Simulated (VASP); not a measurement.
Runs of VASP 6.6.1 on CdTe. The structure is hexagonal, space group P6_3mc (No. 186). The conventional cell has a = 4.633 Å, b = 4.633 Å, c = 7.602 Å, α = 90.00°, β = 90.00°, γ = 120.00°. Around Te (site symmetry 3m) lie 4 Cd at 2.84 to 2.85 Å. Cd (site symmetry 3m) is surrounded by 4 Te at 2.84 to 2.85 Å. Measurements of this composition are mostly on another form, of space group No. 216.

```csv
level,potentials or basis,gap on the mesh (eV)
LDA,"VASP PAW LDA potentials, release 64 (Te, Cd)",0.47
PBEsol,"VASP PAW PBE potentials, release 64 (Te, Cd)",0.59
r2SCAN,"VASP PAW PBE potentials, release 64 (Te, Cd)",(a)
TB-mBJ,"VASP PAW PBE potentials, release 64 (Te, Cd)",1.75
```

Alike in all rows: task band structure; no spin polarisation; cell as given; k mesh 8 × 8 × 4; cutoff (eV) 520; smearing gaussian 0.02 eV.

Estimate the missing entries.

(a) 1.20.

Caveats: spin-orbit coupling is left out, which moves the levels of the heavy elements.

A k mesh can miss the band edges, and the runs leave out spin-orbit coupling on Cd, Te.

Wall times with 4 atoms in the input: PBEsol band structure, 6 min; LDA band structure, 7.2 min; TB-mBJ band structure, 15 min; r2SCAN band structure, 25 min. They ran on one MPI rank of AMD EPYC 7R13 (Zen 3). This isn't a like-for-like benchmark. The hosts were shared with other jobs, which can slow a run.
